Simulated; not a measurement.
**One structure, 3 elements: TiSi, ZrSi, HfSi**

Plane-wave DFT with scalar-relativistic PAW potentials, cutoff 420 eV, Γ-centred meshes chosen by cell and gap, Gaussian smearing with energies taken to zero width. Every cell was relaxed (cell and atoms) in a run of its own, within the symmetry of its start. Functional: PBEsol.

All members share space group Pnma and the same sites; only the element on one set of sites changes (Ti, Zr, Hf). Members needn't be the stable form of their composition. Energies over the elements, where given, are against the elements' standard states in the same functional (H₂, N₂, O₂ and halogens uncorrected, Hg as a solid). The first member:

Space group Pnma (No. 62). a = 6.452 Å, b = 3.622 Å, c = 4.964 Å, α = 90.00°, β = 90.00°, γ = 90.00°
```json
{"atom": "Ti", "site": "4c", "symmetry": ".m.", "x": "0.6761", "y": "0.2500", "z": "0.3706"}
{"atom": "Si", "site": "4c", "symmetry": ".m.", "x": "0.5441", "y": "0.2500", "z": "0.8536"}
```

Q: How do size, gap and binding change down the group?

A:
| compound | V (Å³/atom) | a (Å) | b (Å) | c (Å) | energy over elements (eV/atom) |
| --- | --- | --- | --- | --- | --- |
| TiSi | 14.50 | 6.452 | 3.622 | 4.964 | -0.855 |
| ZrSi | 17.28 | 6.945 | 3.773 | 5.277 | -1.026 |
| HfSi | 16.68 | 6.822 | 3.760 | 5.202 | -0.901 |

Over the series the volume has no steady trend down the group (least for Ti); all are metallic on the mesh; binding against the elements is strongest for Zr. Hf is no larger than Zr here (16.68 against 17.28 Å³/atom), as one expects from the lanthanide contraction and relativistic shrinking of 6s.

Spin-orbit coupling is left out, which matters for the bands of heavy elements.

Timing: 7 timed runs behind this (inputs of 2 to 8 atoms) took 0.85 s to 2 min of wall time each (median 17 s), on 1 to 8 threads of various AMD EPYC and Intel Xeon processors (where recorded). Launch command of the longest: `dft run input.yaml --threads 2 --pin off --max-ram 5120MiB --backend cpu --events-out ev --progress --plain --runs-dir out`. Some hosts were shared, and the program was a development build.
